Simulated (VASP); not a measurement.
Write the native input for VASP 6.6.1 that does the following.

```yaml
Task: band structure
Functional: PBEsol
Potentials_or_basis: VASP PAW PBE potentials, release 64 (Tl_d, Co, F)
Cutoff: 520 eV
k_mesh: 6 × 6 × 6
Occupations: fermi-dirac, width 0.05 eV
Spin: collinear spin, ferromagnetic start
Starting_moments: "[0.0, 2.0, 0.0, 0.0, 0.0] μB"
Further_INCAR_settings: ALGO = Fast; EDIFF = 1e-07
```

The structure of TlCoF3 lies in POSCAR:

```
TlCoF3
1.0
    4.2003220000      0.0000000000      0.0000000000
    0.0000000000      4.2003220000      0.0000000000
    0.0000000000      0.0000000000      4.2003220000
Tl Co F
1 1 3
Direct
    0.0000000000      0.0000000000      0.0000000000
    0.5000000000      0.5000000000      0.5000000000
    0.5000000000      0.5000000000      0.0000000000
    0.5000000000      0.0000000000      0.5000000000
    0.0000000000      0.5000000000      0.5000000000
```

The cell comes from a database or a generator and needn't be the stable form of this composition.

The input as run:

INCAR

```
PREC = Accurate ; ENCUT = 520
EDIFF = 1E-7 ; ISMEAR = -1
SIGMA = 0.05 ; LREAL = False
LASPH = True ; NELM = 100
ALGO = Fast ; ISIF = 2
LWAVE = False ; LCHARG = False
ISPIN = 2 ; MAGMOM = 0 2 0 0 0
LORBIT = 11 ; LMAXMIX = 4
GGA = PS
```

KPOINTS

```
regular mesh
0
Gamma
  6 6 6
```

KPOINTS_OPT

```
path GXMGRX,MR
10
line-mode
reciprocal
 0.0000000000  0.0000000000  0.0000000000  G
 0.0000000000  0.5000000000  0.0000000000  X

 0.0000000000  0.5000000000  0.0000000000  X
 0.5000000000  0.5000000000  0.0000000000  M

 0.5000000000  0.5000000000  0.0000000000  M
 0.0000000000  0.0000000000  0.0000000000  G

 0.0000000000  0.0000000000  0.0000000000  G
 0.5000000000  0.5000000000  0.5000000000  R

 0.5000000000  0.5000000000  0.5000000000  R
 0.0000000000  0.5000000000  0.0000000000  X

 0.5000000000  0.5000000000  0.0000000000  M
 0.5000000000  0.5000000000  0.5000000000  R
```

Potentials or basis: VASP PAW PBE potentials, release 64 (Tl_d, Co, F).

Command:

```sh
$ cat potpaw_PBE.64/Tl_d/POTCAR potpaw_PBE.64/Co/POTCAR potpaw_PBE.64/F/POTCAR > POTCAR
$ mpirun -np 1 vasp_std > vasp.out
```

It gave:

| Quantity | Value |
| --- | --- |
| Pressure | -5.8 GPa |
| Band gap along the path | none (metal or under the smearing width) |
| Net moment | 3.00 μB per cell |
| Site moments | Tl -0.00; Co +2.70; F +0.09 μB |
| Valence electrons inside the program's atomic spheres | Tl 11.09; Co 7.56; F 6.04 |

Caveat: the PAW data sets were made with another functional, which shifts forces and pressure a little; spin-orbit coupling is left out, which moves the levels of the heavy elements; a cell with one magnetic atom can't hold antiferromagnetic order, which such compounds often take; semilocal functionals often make such compounds metallic where correlation or magnetic order opens a gap, which also shifts bond lengths.

Run time: 2.5 min on 1 thread of Intel(R) Xeon(R) Platinum 8375C CPU @ 2.90GHz (Ice Lake) (shared host), peak memory 0.28 GiB.
